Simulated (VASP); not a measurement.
# TePt (R-3m) in VASP: single point with PBE

Aim: the single point of TePt with PBE.

Everything below comes from runs of VASP 6.6.1. Logs are shortened: lines on timing, memory, paths and dates and some standing lists are left out, and cuts for length are marked.

### Step 1. The structure

Symmetry: R-3m, No. 166, trigonal system. Conventional cell: a = 3.963 Å, b = 3.963 Å, c = 19.983 Å, α = 90.00°, β = 90.00°, γ = 120.00°. Te (site symmetry 3m) is surrounded by 3 Pt at 2.59 Å. Pt (site symmetry 3m) has 3 Te at 2.59 Å and 3 Pt at 2.72 Å as nearest neighbours.

### Step 2. Single point, PBE

Contents of INCAR:

```
PREC     = Accurate       # precision mode
ENCUT    = 520            # plane-wave cutoff, eV
EDIFF    = 1E-7           # SCF threshold, eV
ISMEAR   = -1             # smearing method
SIGMA    = 0.08           # smearing width, eV
LREAL    = False          # projectors in reciprocal space
LASPH    = True           # aspherical terms in the spheres
NELM     = 100            # most SCF steps
ALGO     = Fast           # electronic algorithm
ISIF     = 2              # what is computed and relaxed
LWAVE    = False          # write WAVECAR
LCHARG   = False          # write CHGCAR
GGA      = PE             # functional
NBANDS   = 24             # bands
```

Contents of KPOINTS:

```
Automatic mesh
0
Gamma
  11 11 11
```

Contents of POSCAR:

```
TePt
1.0
    1.9815661262      1.1440577364      6.6610305258
   -1.9815661262      1.1440577364      6.6610305258
    0.0000000000     -2.2881154728      6.6610305258
Te Pt
2 2
Direct
    0.5980000000      0.5980000000      0.5980000000
    0.4020000000      0.4020000000      0.4020000000
    0.8703333333      0.8703333333      0.8703333333
    0.1296666667      0.1296666667      0.1296666667
```

Potentials or basis: VASP PAW PBE potentials, release 64 (Te, Pt).

Command:

```
$ cat potpaw_PBE.64/Te/POTCAR potpaw_PBE.64/Pt/POTCAR > POTCAR
$ mpirun -np 1 vasp_std > vasp.out
```

OUTCAR:

```text
PREC = Accurate
   ENCUT = 520
   EDIFF = 1E-7
   ISMEAR = -1
   LREAL = False
   LASPH = True
   NELM = 100
   ISIF = 2
   GGA = PE

 ion  position               nearest neighbor table
   1  0.598  0.598  0.598-   3 2.59   3 2.59   3 2.59   4 3.54   4 3.54   4 3.54   2 3.57   2 3.57
                             2 3.57
   2  0.402  0.402  0.402-   4 2.59   4 2.59   4 2.59   3 3.54   3 3.54   3 3.54   1 3.57   1 3.57
                             1 3.57
   3  0.870  0.870  0.870-   1 2.59   1 2.59   1 2.59   4 2.72   4 2.72   4 2.72   2 3.54   2 3.54
                             2 3.54
   4  0.130  0.130  0.130-   2 2.59   2 2.59   2 2.59   3 2.72   3 2.72   3 2.72   1 3.54   1 3.54
                             1 3.54

  LATTYP: Found a trigonal (rhomboedric) cell.
 ALAT       =     7.0430675194
 COS(alpha) =     0.8416845021

  Lattice vectors:

 A1 = (   1.9815661262,   1.1440577364,   6.6610305258)
 A2 = (  -1.9815661262,   1.1440577364,   6.6610305258)
 A3 = (   0.0000000000,  -2.2881154728,   6.6610305258)

Analysis of symmetry for initial positions (statically):
=====================================================================
 Subroutine PRICEL returns:
 Original cell was already a primitive cell.

 Routine SETGRP: Setting up the symmetry group for a
 trigonal (rhombohedral) supercell.

 Subroutine GETGRP returns: Found 12 space group operations
 (whereof 12 operations were pure point group operations)
 out of a pool of 12 trial point group operations.

The static configuration has the point symmetry D_3d.

Analysis of symmetry for dynamics (positions and initial velocities):
=====================================================================
 Subroutine PRICEL returns:
 Original cell was already a primitive cell.

 Routine SETGRP: Setting up the symmetry group for a
 trigonal (rhombohedral) supercell.

 Subroutine GETGRP returns: Found 12 space group operations
 (whereof 12 operations were pure point group operations)
 out of a pool of 12 trial point group operations.

The dynamic configuration has the point symmetry D_3d.

 Subroutine INISYM returns: Found 12 space group operations
 (whereof 12 operations are pure point group operations),
 and found     1 'primitive' translations

----------------------------------------------------------------------------------------

                                     Primitive cell

  volume of cell :      90.6044

  direct lattice vectors                    reciprocal lattice vectors
     1.981566126  1.144057736  6.661030526     0.252325670  0.145680293  0.050042307
    -1.981566126  1.144057736  6.661030526    -0.252325670  0.145680293  0.050042307
     0.000000000 -2.288115473  6.661030526     0.000000000 -0.291360587  0.050042307

  length of vectors
     7.043067519  7.043067519  7.043067519     0.295626832  0.295626832  0.295626832

  position of ions in fractional coordinates (direct lattice)
     0.598000000  0.598000000  0.598000000
     0.402000000  0.402000000  0.402000000
     0.870333333  0.870333333  0.870333333
     0.129666667  0.129666667  0.129666667

  ion indices of the primitive-cell ions
   primitive index   ion index
                 1           1
                 2           2
                 3           3
                 4           4

----------------------------------------------------------------------------------------

 KPOINTS: Automatic mesh

Automatic generation of k-mesh.
 Grid dimensions read from file:
 generate k-points for:   11   11   11

 Generating k-lattice:

  Cartesian coordinates                     Fractional coordinates (reciprocal lattice)
     0.022938697  0.013243663  0.004549301     0.090909091 -0.000000000  0.000000000
    -0.022938697  0.013243663  0.004549301    -0.000000000  0.090909091  0.000000000
     0.000000000 -0.026487326  0.004549301     0.000000000  0.000000000  0.090909091

  Length of vectors
     0.026875167  0.026875167  0.026875167

  Shift w.r.t. Gamma in fractional coordinates (k-lattice)
     0.000000000  0.000000000  0.000000000

 Subroutine IBZKPT returns following result:
 ===========================================

 Found    146 irreducible k-points:

 Following reciprocal coordinates:
            Coordinates               Weight
  0.000000  0.000000  0.000000      1.000000
  0.090909 -0.000000  0.000000      6.000000
  0.181818 -0.000000 -0.000000      6.000000
  0.272727 -0.000000 -0.000000      6.000000
  0.363636  0.000000  0.000000      6.000000
  0.454545  0.000000  0.000000      6.000000
[... 16 lines left out ...]
 -0.272727  0.181818  0.000000     12.000000
 -0.181818  0.181818  0.000000      6.000000
 [... further k-points ...]
   k-points           NKPTS =    146   k-points in BZ     NKDIM =    146   number of bands    NBANDS=     24
   number of dos      NEDOS =    301   number of ions     NIONS =      4
   total plane-waves  NPLWV = 157464
   dimension x,y,z NGX =    54 NGY =   54 NGZ =   54
   dimension x,y,z NGXF=   108 NGYF=  108 NGZF=  108
   ions per type =               2   2
   NGX,Y,Z   is equivalent  to a cutoff of  12.75, 12.75, 12.75 a.u.
   NGXF,Y,Z  is equivalent  to a cutoff of  25.49, 25.49, 25.49 a.u.
 SYSTEM =  unknown system
   PREC   = accura    normal or accurate (medium, high low for compatibility)
   ISTART =      0    job   : 0-new  1-cont  2-samecut
   ICHARG =      2    charge: 1-file 2-atom 10-const
   ISPIN  =      1    spin polarized calculation?
   LNONCOLLINEAR =      F non collinear calculations
   LSORBIT =      F    spin-orbit coupling
   LASPH  =      T    aspherical Exc in radial PAW
   ENCUT  =  520.0 eV  38.22 Ry    6.18 a.u.  13.10 13.10 13.10*2*pi/ulx,y,z
   NELM   =    100;   NELMIN=  2; NELMDL= -5     # of ELM steps
   EDIFF  = 0.1E-06   stopping-criterion for ELM
   LREAL  =      F    real-space projection
   EDIFFG = 0.1E-05   stopping-criterion for IOM
   NSW    =      0    number of steps for IOM
   IBRION =     -1    ionic relax: 0-MD 1-quasi-New 2-CG
   NFREE  =      0    steps in history (QN), initial steepest desc. (CG)
   ISIF   =      2    stress and relaxation
   ISYM   =      2    0-nonsym 1-usesym 2-fastsym
   POTIM  = 0.5000    time-step for ionic-motion
   TEBEG  =    0.0;   TEEND  =   0.0 temperature during run
   PSTRESS=    0.0 pullay stress
   NELECT =      32.0000    total number of electrons
   NUPDOWN=      -1.0000    fix difference up-down
   EMIN   =  10.00;   EMAX   =-10.00  energy-range for DOS
   EFERMI =   0.00;   METHOD = LEGACY
   ISMEAR =    -1;   SIGMA  =   0.08  broadening in eV -4-tet -1-fermi 0-gaus
   EFERMI_NEDOS =   21; number of points for ismear=-14 and -15
   IALGO  =     68    algorithm
   IMIX   =      4    mixing-type and parameters
     AMIX     =   0.40;   BMIX     =  1.00
     AMIX_MAG =   1.60;   BMIX_MAG =  1.00
  volume/ion in A,a.u.               =      22.65       152.86
  Fermi-wavevector in a.u.,A,eV,Ry     =   1.157200  2.186791 18.219723  1.339112
  Thomas-Fermi vector in A             =   2.293814
   LORBIT       =      0    0 simple, 1 ext, 2 COOP (PROOUT), +10 PAW based schemes
   GGA     = PE    functional components
   LHFCALC =     F    Hartree Fock is set to
   AEXX    =    0.0000 exact exchange contribution
   IVDW    =     0    specifies the selected vdW correction
   LEPSILON=     F    determine dielectric tensor
   LRPA    =     F    only Hartree local field effects (RPA)
 non-spin polarized calculation
 RMM-DIIS sequential band-by-band and
  energy-cutoff  :      520.00
  volume of cell :       90.60
 maximum number of plane-waves:      2472
 NGX is ok and might be reduce to    54
   NGX = 27   NGY = 27   NGZ = 27

 number of electron      32.0000000 magnetization

 Free energy of the ion-electron system (eV)
  ---------------------------------------------------
  ext. energy  EPLUGINS =         0.00000000
  ---------------------------------------------------
  free energy    TOTEN  =       -19.82222032 eV

  energy without entropy =      -19.78494608  energy(sigma->0) =      -19.80358320

 E-fermi :   8.4471     XC(G=0): -10.8950

 val. band max:        8.4461998966   @ k =  -0.2727  -0.2727   0.1818
 cond. band min:       8.4518430029   @ k =  -0.0909   0.2727   0.0909
 fundamental gap:      0.0056431063
 Fermi energy:         8.4470603346

 k-point     1 :       0.0000    0.0000    0.0000
  band No.  band energies     occupation
      1      -4.8829      2.00000
      2      -3.3381      2.00000
      3       1.6518      2.00000
      4       2.9486      2.00000
      5       2.9486      2.00000
      6       3.6159      2.00000
[... 16 lines left out ...]
     23      14.7845      0.00000
     24      16.4259      0.00000

 k-point     2 :       0.0909   -0.0000    0.0000
  band No.  band energies     occupation
      1      -4.7973      2.00000
      2      -3.3082      2.00000
      3       1.7414      2.00000
      4       2.9655      2.00000
      5       2.9972      2.00000
      6       3.4956      2.00000
[... 16 lines left out ...]
     23      15.0193      0.00000
     24      15.6834      0.00000

 k-point     3 :       0.1818   -0.0000   -0.0000
  band No.  band energies     occupation
      1      -4.5545      2.00000
      2      -3.2206      2.00000
      3       1.9561      2.00000
      4       2.9306      2.00000
      5       3.0308      2.00000
      6       3.3686      2.00000
[... 16 lines left out ...]
     23      15.5704      0.00000
     24      15.7803      0.00000
[... 514 lines left out ...]
 k-point    23 :      -0.2727    0.1818    0.0000
  band No.  band energies     occupation
      1      -3.6762      2.00000
      2      -2.9133      2.00000
      3       2.0941      2.00000
      4       2.4646      2.00000
      5       3.1657      2.00000
      6       3.6824      2.00000
[... 16 lines left out ...]
     23      15.6300      0.00000
     24      16.4180      0.00000

 k-point    24 :      -0.1818    0.1818    0.0000
  band No.  band energies     occupation
      1      -4.0232      2.00000
      2      -3.0086      2.00000
      3       2.2979      2.00000
      4       2.3724      2.00000
      5       3.3308      2.00000
      6       3.5293      2.00000
[... 16 lines left out ...]
     23      15.2431      0.00000
     24      16.1600      0.00000

 [... further k-points ...]
[... 5 lines left out ...]
  --------------------------------------------------------------------------------------
  -------------------------------------------------------------------------------------
  Total        2.8424999      2.8424999      2.3350826      0.0000000     -0.0000000      0.0000000
  in kB       50.2645557     50.2645557     41.2917843      0.0000000     -0.0000000      0.0000000
  external PRESSURE =      47.2736319 kB  Pullay stress =       0.0000000 kB

 VOLUME and BASIS-vectors are now :
 -----------------------------------------------------------------------------
  energy-cutoff  :      520.00
  volume of cell :       90.60
      direct lattice vectors                 reciprocal lattice vectors
     1.981566126  1.144057736  6.661030526     0.252325670  0.145680293  0.050042307
    -1.981566126  1.144057736  6.661030526    -0.252325670  0.145680293  0.050042307
     0.000000000 -2.288115473  6.661030526     0.000000000 -0.291360587  0.050042307

 POSITION                                       TOTAL-FORCE (eV/Angst)
 -----------------------------------------------------------------------------------
      0.00000      0.00000     11.94989         0.000000      0.000000      0.341864
      0.00000      0.00000      8.03320         0.000000     -0.000000     -0.341864
      0.00000      0.00000     17.39195         0.000000      0.000000     -0.111588
      0.00000      0.00000      2.59114         0.000000     -0.000000      0.111588
 -----------------------------------------------------------------------------------
    total drift:                                0.000000     -0.000000      0.000000

  FREE ENERGIE OF THE ION-ELECTRON SYSTEM (eV)
  ---------------------------------------------------
  free  energy   TOTEN  =       -19.8222203238 eV

  energy  without entropy=      -19.7849460803  energy(sigma->0) =      -19.80358320
```

It took 22 min on 1 thread of Intel Xeon Platinum 8488C (Sapphire Rapids), shared host; peak memory 0.58 GiB.

What came out:

| Property | Result |
| --- | --- |
| Free energy | -19.8222 eV |
| Pressure | 4.7 GPa |
| Largest force | 0.342 eV/Å |
| Band gap on the k mesh | none (metal or under the smearing width) |

Forces on the atoms (eV/Å):
```
Te   0.000  0.000  0.342
Te   0.000  0.000 -0.342
Pt   0.000  0.000 -0.112
Pt   0.000  0.000  0.112
```

Spin-orbit coupling is left out, which matters for the levels of Pt, Te.
